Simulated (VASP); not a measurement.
# ZrW2: relaxation of cell and atoms with PBE

ZrW2:

```
Zr W
1.0
     0.00000    3.82965    3.82965
     3.82965    0.00000    3.82965
     3.82965    3.82965    0.00000
Zr W
2 4
Cartesian
  3.8297 3.8297 3.8297
  5.7445 5.7445 5.7445
  0.9574 0.9574 0.9574
  0.9574 2.8722 2.8722
  2.8722 2.8722 0.9574
  2.8722 0.9574 2.8722
```

| Property | Result |
| --- | --- |
| Program | VASP 6.6.1 |
| Task | relaxation of cell and atoms |
| Functional | PBE |
| Potentials or basis | VASP PAW PBE potentials, release 64 (Zr_sv, W_sv) |
| Cutoff | 520 eV |
| k mesh | 7 × 7 × 7 |
| Occupations | gaussian, width 0.1 eV |
| Spin | no spin polarisation |
| Further INCAR settings | ALGO = Normal; EDIFF = 1e-07; IBRION = 2; POTIM = 0.3; EDIFFG = -0.005; NSW = 60; ISIF = 3 |

```yaml
Pressure_after_relaxing: 0.0 GPa
Band_gap_on_the_k_mesh: none (metal or under the smearing width)
```

Final structure:
```cif
data_structure
_symmetry_space_group_name_H-M 'P 1'
_symmetry_Int_Tables_number 1
_cell_length_a 5.4159
_cell_length_b 5.4159
_cell_length_c 5.4159
_cell_angle_alpha 60.000
_cell_angle_beta 60.000
_cell_angle_gamma 60.000
_cell_volume 112.33
loop_
_atom_site_label
_atom_site_type_symbol
_atom_site_fract_x
_atom_site_fract_y
_atom_site_fract_z
_atom_site_occupancy
Zr1 Zr 0.50000 0.50000 0.50000 1
Zr2 Zr 0.75000 0.75000 0.75000 1
W1 W 0.12500 0.12500 0.12500 1
W2 W 0.62500 0.12500 0.12500 1
W3 W 0.12500 0.12500 0.62500 1
W4 W 0.12500 0.62500 0.12500 1
```

Levels at points of the mesh, in eV from the Fermi level:
```tsv
k point	band 37	band 38	band 39	band 40	band 41	band 42	band 43	band 44
(0.00, 0.00, 0.00)	0.14	0.14	0.14	1.16	1.16	1.16	1.76	1.76
```

Run time: 82 s on 1 thread of Intel(R) Xeon(R) Platinum 8488C (Sapphire Rapids) (shared host), peak memory 0.28 GiB.

Caveat: the relaxation stopped at its first step, so nothing moved. Spin-orbit coupling is left out, which matters for the levels of W.
